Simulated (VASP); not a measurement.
A run of VASP 6.6.1:

INCAR

```
AGGAC = 1.0
AGGAX = 1.0
ALDAC = 0.0
ALDAX = 1.0
ALGO = Normal
EDIFF = 1E-7
EDIFFG = -0.005
ENCUT = 600
GGA = B5
IBRION = 2
ISIF = 3
ISMEAR = -1
LASPH = True
LCHARG = False
LREAL = False
LWAVE = False
NELM = 100
NSW = 40
PREC = Accurate
SIGMA = 0.05
```

KPOINTS

```
k-points
0
Gamma
  5 5 5
```

File POSCAR:

```
KNbO3
1.0
    4.0291827800      0.0000000000      0.0000000000
    0.0000000000      4.0291827800      0.0000000000
    0.0000000000      0.0000000000      4.0291827800
Nb K O
1 1 3
Direct
    0.5000000000      0.5000000000      0.5000000000
    0.0000000000      0.0000000000      0.0000000000
    0.5000000000      0.5000000000      0.0000000000
    0.5000000000      0.0000000000      0.5000000000
    0.0000000000      0.5000000000      0.5000000000
```

Potentials or basis: VASP PAW PBE potentials, release 64 (Nb_sv, K_sv, O).

Run with:

```console
$ cat potpaw_PBE.64/Nb_sv/POTCAR potpaw_PBE.64/K_sv/POTCAR potpaw_PBE.64/O/POTCAR > POTCAR
$ mpirun -np 1 vasp_std > vasp.out
```

Hardware: 1 thread of Intel(R) Xeon(R) Platinum 8488C (Sapphire Rapids), with other jobs on the host.

Estimate the wall time of this run.

Wall time 74 s on 1 thread of Intel(R) Xeon(R) Platinum 8488C (Sapphire Rapids) (shared host), peak memory 0.19 GiB. Counts: scf iterations 37, k points 10, ion steps 3.
